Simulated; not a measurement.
**Sn2Pt: the effect of functional**

Sn2Pt:

```
CELL_PARAMETERS angstrom
0.00000 3.23378 3.23378
3.23378 0.00000 3.23378
3.23378 3.23378 0.00000
ATOMIC_POSITIONS crystal
Pt 0.00000 0.00000 0.00000
Sn 0.75000 0.75000 0.75000
Sn 0.25000 0.25000 0.25000
```

The cell isn't the ideal one: volume scaled by 1.02.

Alike in all runs:

```yaml
Program: an electronic-structure code
Task: single point
Potentials_or_basis: built-in PAW
k_mesh: 7 × 7 × 7
Occupations: fermi-dirac, width 0.05 eV
Spin: no spin polarisation
```

| functional | cutoff | pressure (GPa) |
| --- | --- | --- |
| LDA | 420 eV (not typed: the program's choice for these potentials) | -3.0 |
| PBE | 420 eV (not typed: the program's choice for these potentials) | 4.1 |
| PBEsol | 420 eV (not typed: the program's choice for these potentials) | ? |
| r2SCAN | 500 eV (not typed: the program's choice for these potentials) | 0.9 |

**Question.** What does the run with functional PBEsol give?

**Answer.** Pressure -0.5 GPa.

Caveats: the PAW data sets come from PBE, with cores solved anew for the run's functional, which leaves a small shift of forces and pressure (some runs).

Wall-clock times with 3 atoms in the input: LDA single point, 1 s; PBEsol single point, 1.1 s; PBE single point, 1.4 s; r2SCAN single point, 3 s. They ran on 2 threads of Arm Neoverse V2. The times give a sense of scale, and aren't a controlled comparison. The hosts were shared, and the program was a development build.
